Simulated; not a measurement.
PbSe:

```
Pb Se
1.0
     3.78432    0.00000    0.00000
     0.00000    3.78432    0.00000
     0.00000    0.00000    3.78432
Pb Se
1 1
Direct
  0.00000 0.00000 0.00000
  0.50000 0.50000 0.50000
```

Measurements of this composition are mostly on another form, of space group No. 225.

```yaml
Program: an electronic-structure code
Task: relaxation of cell and atoms
Functional: RPBE
Dispersion: D3(BJ)
Potentials_or_basis: built-in PAW
Cutoff: "420 eV (not typed: the program's choice for these potentials)"
k_mesh: 7 × 7 × 7
Occupations: fermi-dirac, width 0.05 eV
Spin: no spin polarisation
```

At the start: volume 27.10 Å³/atom.

Where does the relaxation end?

It ends after 6 steps and the volume is 20.00 Å³/atom (-26.2 %); space group Pm-3m (No. 221, to 0.05 Å).

The path:
```tsv
step	energy change (eV)	largest force (eV/Å)	volume (Å³)
1	0.0000	0.0000	54.20
2	-0.7044	0.0000	46.65
3	-0.9812	0.0000	39.84
4	-0.9814	0.0000	40.05
5	-0.9814	0.0000	40.01
6	-0.9805	0.0000	40.01
```

Final structure:
```xyz
2
Lattice="3.4201 0.0000 0.0000 0.0000 3.4201 0.0000 0.0000 0.0000 3.4201" Properties=species:S:1:pos:R:3 pbc="T T T"
Pb    0.0000    0.0000    0.0000
Se    1.7101    1.7101    1.7101
```

Caveat: the volume moved by over 15 %; the plane-wave basis is chosen anew once the cell has moved, so the energies of steps on either side of that aren't comparable; pairwise dispersion overbinds metals, which lowers pressure and volume; the PAW data sets come from PBE, with cores solved anew for the run's functional, which leaves a small shift of forces and pressure.

The RPBE+D3(BJ) cell relaxation behind this (2 atoms in its input) took 8 s of wall time on 2 threads of Arm Neoverse N1, with a peak memory of 0.33 GiB. Launch command: `dft run input.yaml --threads 2 --pin off --max-ram 5632MiB --backend cpu --events-out ev --progress --plain --runs-dir out`. The host was shared, so the time is rough. The program was a development build.
